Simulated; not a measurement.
# PtSeS: further runs on a relaxed guess, part 4 of 4

Aim: for this structure of PtSeS, fit an equation of state.

DFT PBE, scalar-relativistic, plane waves, PAW. The steps go on from the part before.

### 13 Point at V/V0 = 0.88

The input, input.yaml:

```yaml
crystal:
  lattice:
    - [3.6251548151, 2.9e-09, 0.0]
    - [-1.81257741, 3.1394761611, 0.0]
    - [0.0, 0.0, 5.6572523512]
  atoms:
    - { symbol: Pt, position: [0.3333333333, 0.6666666667, 0.0075556281] }
    - { symbol: Se, position: [0.0, 0.0, 0.7748279418] }
    - { symbol: S, position: [0.6666666667, 0.3333333333, 0.2176164202] }
basis:
  ecutwfc: 420
kpoints:
  mp_grid: { grid: [12, 12, 4] }
hamiltonian:
  xc: pbe
scf:
  occupations: { method: gaussian, width: 0.02 }
output:
  forces: true
  stress: true
  eigenvalues: true
relax:
  adjacent_minimum: "off"
  f_tol: 0.01
  max_steps: 30
  cell: { stress_tol: 0.1, fix: [volume] }
```

Started as:

```console
$ dft run input.yaml --threads 1 --pin off --max-ram 2560MiB --backend cpu --events-out ev --progress --plain --runs-dir out
```

Log (excerpt; [...] marks lines left out):

```text
[...]
relax step   6: F+E_penalty+E_count = -18895.25749038 eV  Δ(F+E_penalty+E_count) = -1.554e-5 eV  max|allowed force component| = 4.660e-4 eV/Å  Δτ_max = 0.0000 Å  P = +0.684 GPa  Ω = 64.386 Å³  fix = [volume]  reactions: volume +0.684 GPa  stress off target by 3.77e-3 GPa on what of the [...]
SCF converged after 7 iterations
Free energy (F): -18895.257490 eV
[...]
E sigma→0 (E₀):  -18895.257490 eV
[...]
    - [3.6686738575073248, 2.8988957727052218e-9, 1.3782785752115014e-18]
    - [-1.83433693126418, 3.1771647573517474, -1.3782785739539179e-18]
    - [2.1508790966045186e-18, -1.2418106208867302e-18, 5.52383195381057]
  atoms:
    - { symbol: Pt, position: [0.33333333333333326, 0.6666666666666666, 0.007865529596838537] }
    - { symbol: Se, position: [2.499844886993194e-19, -2.4998448801505257e-19, 0.7673306274545786] }
    - { symbol: S, position: [0.6666666666666665, 0.3333333333333332, 0.22480383304858256] }
```

Wall time 28 s (1 thread of Intel Xeon 6975P-C (Granite Rapids), shared host); peak memory 0.48 GiB.

### 14 Variant: symmetry.detect false

The input, input.yaml:

```yaml
crystal:
  lattice:
    - [3.6686738575, 2.9e-09, 0.0]
    - [-1.8343369313, 3.1771647574, 0.0]
    - [0.0, 0.0, 5.5238319538]
  atoms:
    - { symbol: Pt, position: [0.3333333333, 0.6666666667, 0.0078655296] }
    - { symbol: Se, position: [0.0, 0.0, 0.7673306275] }
    - { symbol: S, position: [0.6666666667, 0.3333333333, 0.224803833] }
  symmetry: { detect: false }
basis:
  ecutwfc: 420
kpoints:
  mp_grid: { grid: [12, 12, 4] }
hamiltonian:
  xc: pbe
scf:
  occupations: { method: gaussian, width: 0.02 }
output:
  forces: true
  eigenvalues: true
  stress: true
```

Started as:

```console
$ dft run input.yaml --threads 1 --pin off --max-ram 2560MiB --backend cpu --events-out ev --progress --plain --runs-dir out
```

Log (excerpt; [...] marks lines left out):

```text
Warning: RAYON_NUM_THREADS=1 ignored (pool sized by the plan → 1); use --threads N
[...]
Pseudopotentials: kind: paw
Pseudopotential: Pt, paw, valence charge 18, recommended cutoff 420 eV (normal), Pt.paw
Pseudopotential: Se, paw, valence charge 16, recommended cutoff 420 eV (normal), Se.paw
Pseudopotential: S, paw, valence charge 6, recommended cutoff 420 eV (normal), S.paw
Functional definition: PBE
[...]
Crystal: 3 atoms, lattice volume = 64.386 Å³
[...]
Fermi energy:    10.392398 eV
[...]
--- Forces (eV/Å), atoms counted from 1 ---
  atom   1  Pt    -0.00000003    -0.00000000     0.00025717
  atom   2  Se    -0.00000002     0.00000002     0.00022112
  atom   3  S      0.00000000    -0.00000000    -0.00047241
[...]
--- Stress (GPa, compression-positive) ---
        0.685666      -0.000000       0.000000
       -0.000000       0.685667       0.000000
        0.000000       0.000000       0.680293
  P = ⅓ Tr σ = 0.6839 GPa (6.839 kbar)
--- Band table (eV; the first three rows and the last of 292) ---
[... band rows left out ...]
[...]
```

Run time: 17 s. Hardware: 1 thread of Intel Xeon 6975P-C (Granite Rapids), shared host; peak memory 0.71 GiB.

| run | ending | energy change | pressure (GPa) | gap (eV) | force (eV/Å) | cycles | time |
| --- | --- | --- | --- | --- | --- | --- | --- |
| step 13 | converged | 0 | 0.7 | 0.59 | 0.00 | - | 28 s |
| variant | converged | 0.0 meV/atom | 0.7 | 0.59 | 0.00 | 7 | 17 s |

With the changed use of symmetry the energy agrees within 0.5 meV/atom.

### 15 Fit of the equation of state

| volume (Å³/atom) | energy above the lowest point (meV/atom) | pressure (GPa) | gap on the mesh (eV) |
| --- | --- | --- | --- |
| 21.462 | 4.7 | 0.68 | 0.59 |
| 22.194 | 2.3 | 0.41 | 0.74 |
| 22.925 | 0.8 | 0.22 | 0.87 |
| 23.657 | 0.2 | 0.07 | 0.99 |
| 24.389 | 0.0 | -0.01 | 1.09 |
| 25.120 | 0.1 | -0.11 | 1.17 |
| 25.852 | 0.5 | -0.13 | 1.23 |
| 26.827 | 1.0 | -0.10 | 1.29 |

### 16 Summary of results

What follows sums up all 4 parts.

| quantity | value |
| --- | --- |
| equilibrium volume of the fit | 24.37 Å³/atom |
| bulk modulus | 2 GPa |
| its pressure derivative | 15.2 |

In words: The fit puts the minimum at 24.37 Å³/atom with B = 2 GPa and B' = 15.2. B' = 15.2 lies outside the usual range of about 3 to 6, so take the fit with care. The gap on the mesh goes from 0.59 eV at the smallest volume to 1.29 eV at the largest. These runs have no spin-orbit coupling; with Pt it would split and shift bands. Layers here are held mostly by dispersion, which this level lacks, so their spacing and the stiffness across them are unreliable there.
